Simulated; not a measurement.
Runs of the program on CuO. It takes space group Cc (No. 9, monoclinic). The conventional cell has a = 4.689 Å, b = 3.427 Å, c = 5.132 Å, α = 90.00°, β = 99.65°, γ = 90.00°. Around Cu (site symmetry 1) lie 4 O at 1.91 to 2.02 Å. O (site symmetry 1) is surrounded by 4 Cu at 1.91 to 2.02 Å.

| task | level | U | cell | k mesh | cutoff (eV) | hubbard projectors | double counting | points for each segment of the path | mesh quality | gap on the mesh (eV) | pressure (GPa) | relaxed volume (Å³/atom) | largest force (eV/Å) |
| --- | --- | --- | --- | --- | --- | --- | --- | --- | --- | --- | --- | --- | --- |
| relaxation of cell and atoms | BLYP | - | relaxed | 10 × 10 × 5 | 420 | - | - | - | not flagged | none | 0.0 | 11.65 | - |
| relaxation of cell and atoms | LDA+U | Cu d U = 4.5 eV | relaxed | 10 × 10 × 5 | 420 | ortho-atomic (the default) | fll (the default) | - | not flagged | none | 0.0 | 10.40 | - |
| phonons | PBEsol | - | as given | 8 × 8 × 5 | 420 | - | - | - | not flagged | none | - | - | - |
| single point | r2SCAN0 | - | as given | 6 × 6 × 3 | 500 | - | - | - | coarse | none | - | - | 0.65 |
| band structure | LDA | - | as given | 10 × 10 × 5 | 420 | - | - | 14 | not flagged | none | -9.6 | - | 0.79 |
| density of states | PBEsol | - | as given | 10 × 10 × 5 | 420 | - | - | - | not flagged | none | (c) | - | 0.76 |
| band structure | PBEsol | - | as given | 6 × 6 × 3 | 420 | - | - | 14 | coarse | none | (b) | - | (a) |
| band structure | HSE06 | - | as given | 6 × 6 × 3 | 420 | - | - | 4 | coarse | none | - | - | 0.68 |
| single point | PBE0 | - | as given | 6 × 6 × 3 | 420 | - | - | - | coarse | none | - | - | 0.67 |
| relaxation of cell and atoms | LDA | - | relaxed | 10 × 10 × 5 | 420 | - | - | - | not flagged | none | 0.0 | 10.27 | - |
| band structure | r2SCAN+U | Cu d U = 4.5 eV | as given | 10 × 10 × 5 | 500 | ortho-atomic (the default) | fll (the default) | 14 | not flagged | none | (d) | - | 0.80 |
| band structure | PBEsol+U | Cu d U = 5.3 eV | as given | 10 × 10 × 5 | 420 | ortho-atomic (the default) | fll (the default) | 14 | not flagged | none | -0.1 | - | 0.80 |

Alike in all rows: potentials or basis built-in PAW; no spin polarisation; smearing fermi-dirac 0.05 eV.

**Question.** Estimate the missing entries.

**Answer.** (a) 0.73; (b) -2.6; (c) -2.7; (d) 0.6.

Caveats: some runs use coarse meshes; the run has no spin polarisation; the PAW data sets come from PBE, with cores solved anew for the run's functional, which leaves a small shift of forces and pressure; semilocal functionals often make such compounds metallic where correlation or magnetic order opens a gap, which also shifts bond lengths (some runs); the plane-wave basis is chosen anew once the cell has moved, so the energies of steps on either side of that aren't comparable (some runs); U without spin polarisation on a metal has little footing (some runs); the potentials were made for another functional, which shifts forces and pressure (some runs); the volume moved by +15 % from the deposited cell, more than functionals usually miss (some runs).

A k mesh can miss the band edges.

A gap of «none» marks a metal or a gap under the smearing width.

Not every run made on this cell is shown here.

Cost: 12 timed runs behind this took 8 s to 5 min of wall time each (median 71 s), on 2 threads of Arm Neoverse V1 or Arm Neoverse V2. Of these: PBEsol band structure, 8 s; PBEsol+U band structure, 18 s; PBE0 single point, 65 s; r2SCAN0 single point, 1.8 min; LDA cell relaxation, 2.6 min; HSE06 band structure, 5 min. Launch command: `dft run input.yaml --threads 2 --pin off --max-ram 5632MiB --backend cpu --events-out ev --progress --plain --runs-dir out`. The times give a sense of scale, and aren't a controlled comparison. The hosts were shared with other jobs. The program was a development build.
